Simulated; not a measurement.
**SiC: strain energy, fitted**

SiC, P6_3mc, a = 3.092 Å, c = 5.074 Å. The compound has several low-lying forms, and this is one of them. The program: PBE, PAW, 420 eV, Γ-centred 12×12×6 mesh on 4 atoms, Gaussian smearing 0.02 eV; no spin polarisation. Series: shear of c along a, cell held, atoms relaxed; x is the strain in per cent (engineering shear). y is the free energy over the unstrained cell, V0 = 10.503 Å³/atom. Symmetry makes y even in x.

```
x (%) y (meV/atom)
  0.0          0.00
  2.0          1.97
  4.0          7.89
  6.0         17.71
  8.0         31.34
 12.0             ?
```

Q: Fit y = c2 x² + c4 x⁴ to the other rows, turn c2 into a modulus, and predict the missing energy.

A: Least squares on the rows shown. y = 0.49455 x² − 7.5731×10⁻⁵ x⁴. In eV per unit strain² c2 is 4.946; this is the shear stiffness (E = ½ C V0 γ²): 2 × 4.946 × 160.2 / (10.503) = 151 GPa. At x = 12.0 the fit asked for gives 69.64 meV/atom. The run gave 69.57 meV/atom, so the fit is 0.07 meV/atom too high, a small miss on the scale of the series. The form still works here, 50 % of the fitted range beyond its end.

Run times: 12 of the runs behind this (inputs of 4 atoms) took 3 to 42 s of wall time each (median 19 s), on one thread of Arm Neoverse V2. For example: PBE single point, 3 s; PBE relaxation (5 runs), 35 to 42 s each. This isn't a like-for-like benchmark. The hosts were shared, so the times are rough. The program was a development build.
